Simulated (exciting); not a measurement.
Runs of exciting sodium on SnS2 (Berndtite-2T). Symmetry: P-3m1, No. 164, trigonal system. Conventional cell: a = 3.639 Å, b = 3.639 Å, c = 5.868 Å, α = 90.00°, β = 90.00°, γ = 120.00°. Sn (site symmetry -3m) is surrounded by 6 S at 2.56 Å. Around S (site symmetry 3m) lie 3 Sn at 2.56 Å. 

```tsv
task	level	spin	k mesh	smearing	outputlevel	reducebf	nempty	maxscl	rgkmax	mesh quality	gap on the mesh (eV)
band structure	PBEsol (libxc)	collinear, ferromagnetic start	4 × 4 × 3	gaussian 0.05 eV	normal	0.5	24	90	6.5	coarse	1.33
electric field gradients	PBEsol+D2	off	8 × 8 × 5	gaussian 0.136 eV	normal	-	12	60	7.5	not flagged	1.37
band structure	PBEsol	off	8 × 8 × 5	fermi-dirac 0.05 eV	low	-	12	60	7.5	not flagged	1.37
band structure	LDA	off	8 × 8 × 5	fermi-dirac 0.05 eV	normal	-	12	60	7.5	not flagged	(a)
```

Alike in all rows: potentials or basis all-electron LAPW+lo, shipped species files, valence relativity iora*; cell as given.

Question: Fill in the values left out.

Answer: (a) 1.28.

Caveats: some runs use coarse meshes; spin-orbit coupling is left out, which moves the levels of the heavy elements; the tetrahedron DOS on this energy grid can lose part of the weight of narrow d or f bands (some runs); the dispersion energy is computed afterwards and isn't part of the total energy (some runs); EFG.OUT prints the tensor in atomic units and with the sign opposite to the usual one (some runs); an odd mesh through Γ misses points on the zone boundary, where band edges often lie (some runs).

A k mesh can miss the band edges, and the runs leave out spin-orbit coupling on Sn.

Runs at the PBE level aren't shown here.

Timing: 4 timed runs behind this (inputs of 3 atoms) took 82 s to 6 min of wall time each, on one thread of Arm Neoverse V1 or Intel Xeon 6975P-C (Granite Rapids). For example: PBEsol band structure, 5.4 min; LDA band structure, 6 min. Launch command of the longest: `OMP_NUM_THREADS=1 exciting_smp`. The times give a sense of scale, and aren't a controlled comparison. The hosts were shared with other jobs, which can slow a run.
